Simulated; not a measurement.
SnPt, DFT, PBEsol, all-electron LAPW, scalar-relativistic, run on 1 thread of Intel(R) Xeon(R) 6975P-C (Granite Rapids) on a shared host.

The cell is COD entry 1537667, as deposited and not checked against the literature; nothing was relaxed. The listed cell was then made from it by scaling, straining or moving an atom.

Command: `dft run input.yaml --threads 1 --pin off --max-ram 4096MiB --backend cpu --events-out ev --progress --plain --runs-dir out`

```yaml
crystal:
  lattice:
    - [4.0176759122, 0.0, 0.0]
    - [-2.0088379562, 3.4794094042, 0.0]
    - [0.0, 0.0, 5.3294382245]
  atoms:
    - { symbol: Sn, position: [0.3333333333, 0.6666666667, 0.25] }
    - { symbol: Sn, position: [0.6666666667, 0.3333333333, 0.75] }
    - { symbol: Pt, position: [0.0, 0.0, 0.0] }
    - { symbol: Pt, position: [0.0, 0.0, 0.5] }
kpoints:
  mp_grid: { grid: [9, 9, 6] }
  band_path:
    path:
      - [0.0, 0.0, 0.0]
      - [0.5, 0.0, 0.0]
      - [0.3333333333, 0.3333333333, 0.0]
      - [0.0, 0.0, 0.0]
      - [0.0, 0.0, 0.5]
      - [0.5, 0.0, 0.5]
      - [0.3333333333, 0.3333333333, 0.5]
      - [0.0, 0.0, 0.5]
      - [0.5, 0.0, 0.5]
    npoints: 5
scf:
  occupations: { method: fermi_dirac, width: 0.08 }
hamiltonian:
  xc: pbesol
  pseudopotentials: { kind: all_electron, lapw: { basis_error: 0.0005 } }
output:
  forces: true
  stress: true
  eigenvalues: true
```

How large is the problem that the program sets up?

48 irreducible k-points, 957 plane waves at Γ, 77 bands.

Estimate the wall time and the peak memory.

61 s of wall time for 7 SCF iterations, with a peak of 0.88 GiB. Times on shared machines scatter by tens of per cent.
